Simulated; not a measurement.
Ag2BiO3: levels and charges under dearer methods

A database entry relaxed whole under r2SCAN at zero pressure (Pc, No. 7):

```
Ag Bi O
1.0
     6.04095    0.00000   -0.11011
     0.00000    6.30155    0.00000
    -5.79699    0.00000    9.70282
Ag Bi O
8 4 12
Direct
  0.77132 0.50426 0.74650
  0.77132 0.49574 0.24650
  0.71838 0.99779 0.74879
  0.71838 0.00221 0.24879
  0.75961 0.75278 0.50633
  0.75961 0.24722 0.00633
  0.24968 0.75079 0.50306
  0.24968 0.24921 0.00306
  0.10146 0.74920 0.10311
  0.10146 0.25080 0.60311
  0.39307 0.25169 0.39353
  0.39307 0.74831 0.89353
  0.14558 0.46199 0.75713
  0.14558 0.53801 0.25713
  0.35887 0.03400 0.75299
  0.35887 0.96600 0.25299
  0.76197 0.07270 0.56632
  0.76197 0.92730 0.06632
  0.77182 0.56303 0.94604
  0.77182 0.43697 0.44604
  0.11630 0.93172 0.94291
  0.11630 0.06828 0.44291
  0.36766 0.43000 0.56621
  0.36766 0.57000 0.06621
```

Its volume is 15.22 Å³ an atom, +1.6 % against the entry's 14.99, a cell as deposited in COD (2006).

Single points on this cell with plane-wave PAW DFT (r2SCAN 500 eV, hybrids 420 eV; fermi-dirac occupations of width 0.020 eV; no moments): r2SCAN on a 4×4×4 Γ-centred mesh; r2SCAN with spin-orbit coupling on a 2×2×2 Γ-centred mesh; HSE06 on a 4×2×2 Γ-centred mesh; PBE0 on a 4×2×2 Γ-centred mesh.

Problem. What does each level give for gap and charges?

Solution. The runs give:

```csv
level,"gap (eV), or kind",pressure (GPa),Bader charge of Ag (e),Bader charge of Bi (e),Bader charge of O (e)
r2SCAN,0.98,0.0,+0.56,+2.25,-1.12
r2SCAN with spin-orbit coupling,0.92,0.1,+0.56,+2.19,-1.10
HSE06,1.59,-0.3,+0.57,+2.29,-1.14
PBE0,2.29,-0.4,+0.57,+2.29,-1.14
```

Under r2SCAN the gap is 0.98 eV, over mesh and band path. HSE06 moves it by +0.62 eV and PBE0 by +1.31 eV; PBE0 keeps its exact exchange at long range, which widens the gap over HSE06's by 0.70 eV on their common mesh. Spin-orbit coupling moves the r2SCAN gap by -0.06 eV. The charge on Bi goes from +2.25 to +2.29 e under HSE06.

Caveats: the relaxation kept the start's symmetry; HSE06 is read on its mesh and at the zone's corners, PBE0 on its mesh alone; hybrid pressures are good to a few tenths of a GPa; pressure is positive in compression.

Time and hardware: 5 timed runs behind this (inputs of 24 atoms) needed 3.4 to 13 min of wall time each (median 9.4 min), on 6 threads of Intel Xeon Platinum 8375C (Ice Lake). Launch command: `dft run input.yaml --threads 6 --pin off --max-ram 14336MiB --backend cpu --events-out ev --progress --plain --runs-dir out`. The hosts were shared, and the program was a development build.
